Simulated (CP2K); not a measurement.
A run of CP2K 2026.2 is set up as follows.

Contents of tac_charges.inp:

```
&GLOBAL
  PROJECT tac_charges
  RUN_TYPE ENERGY_FORCE
  PRINT_LEVEL LOW
&END GLOBAL
&FORCE_EVAL
  METHOD QS
  STRESS_TENSOR ANALYTICAL
  &DFT
    BASIS_SET_FILE_NAME BASIS_MOLOPT_UZH
    POTENTIAL_FILE_NAME POTENTIAL_UZH
    &MGRID
      CUTOFF 450
      REL_CUTOFF 60
      NGRIDS 4
    &END MGRID
    &QS
      METHOD GPW
      EPS_DEFAULT 1.0E-9
    &END QS
    &KPOINTS
      SCHEME MONKHORST-PACK 10 10 10
      GAMMA_CENTERED T
      SYMMETRY T
      SYMMETRY_BACKEND SPGLIB
    &END KPOINTS
    &SCF
      SCF_GUESS ATOMIC
      EPS_SCF 1.0E-6
      MAX_SCF 100
      ADDED_MOS 13
      CHOLESKY OFF
      EPS_EIGVAL 1.0E-7
      &DIAGONALIZATION ON
        ALGORITHM STANDARD
      &END DIAGONALIZATION
      &MIXING ON
        METHOD BROYDEN_MIXING
        ALPHA 0.4
        BETA 1.5
        NBUFFER 8
      &END MIXING
      &SMEAR ON
        METHOD FERMI_DIRAC
        ELECTRONIC_TEMPERATURE [K] 580.226
      &END SMEAR
    &END SCF
    &XC
      &XC_FUNCTIONAL
        &GGA_X_PBE
        &END GGA_X_PBE
        &GGA_C_PBE
        &END GGA_C_PBE
      &END XC_FUNCTIONAL
    &END XC
    &PRINT
      &KPOINTS ON
      &END KPOINTS
      &MULLIKEN ON
      &END MULLIKEN
      &MO ON
        ENERGIES T
        OCCUPATION_NUMBERS T
        &EACH
          QS_SCF 0
        &END EACH
        ADD_LAST NUMERIC
      &END MO
      &LOWDIN ON
      &END LOWDIN
      &HIRSHFELD ON
        SHAPE_FUNCTION DENSITY
      &END HIRSHFELD
      &VORONOI ON
        VORONOI_RADII VDW
      &END VORONOI
    &END PRINT
  &END DFT
  &SUBSYS
    &CELL
      A 3.1437967492 0.0000000000 0.0000000000
      B 1.5718983746 2.7226078491 0.0000000000
      C 1.5718983746 0.9075359497 2.5668992968
      PERIODIC XYZ
    &END CELL
    &COORD
      SCALED
      Ta  0.0000000000 0.0000000000 0.0000000000
      C   0.5000000000 0.5000000000 0.5000000000
    &END COORD
    &KIND Ta
      BASIS_SET DZVP-MOLOPT-PBE-GTH-q13
      POTENTIAL GTH-PBE-q13
    &END KIND
    &KIND C
      BASIS_SET DZVP-MOLOPT-PBE-GTH-q4
      POTENTIAL GTH-PBE-q4
    &END KIND
    &PRINT
      &ATOMIC_COORDINATES ON
      &END ATOMIC_COORDINATES
      &CELL ON
      &END CELL
      &SYMMETRY ON
      &END SYMMETRY
    &END PRINT
  &END SUBSYS
  &PRINT
    &FORCES ON
    &END FORCES
    &STRESS_TENSOR ON
    &END STRESS_TENSOR
  &END PRINT
&END FORCE_EVAL
```

Potentials or basis: POTENTIAL_UZH Ta GTH-PBE-q13, C GTH-PBE-q4; DZVP-MOLOPT-PBE-GTH basis.

Run with:

```sh
$ OMP_NUM_THREADS=1 cp2k.psmp -i tac_charges.inp -o tac_charges.out
```

Estimate the Mulliken charges.

Ta +0.22; C -0.22 e.

Predict the Hirshfeld charges.

Ta +0.31; C -0.31 e.

Predict the pressure.

3.2 GPa.

Predict the Voronoi charges.

Ta +1.51; C -1.51 e.

Predict the band gap on the k mesh.

none (metal or under the smearing width).

Caveat: the basis of atomic orbitals isn't converged, which shifts pressures, moduli and gaps. The run has no spin-orbit coupling, so splittings on Ta are missing.

Run time: the CP2K run behind this (2 atoms in its input) took 57 s (wall time) on one thread of Arm Neoverse V2. The host was shared, so the time is rough.
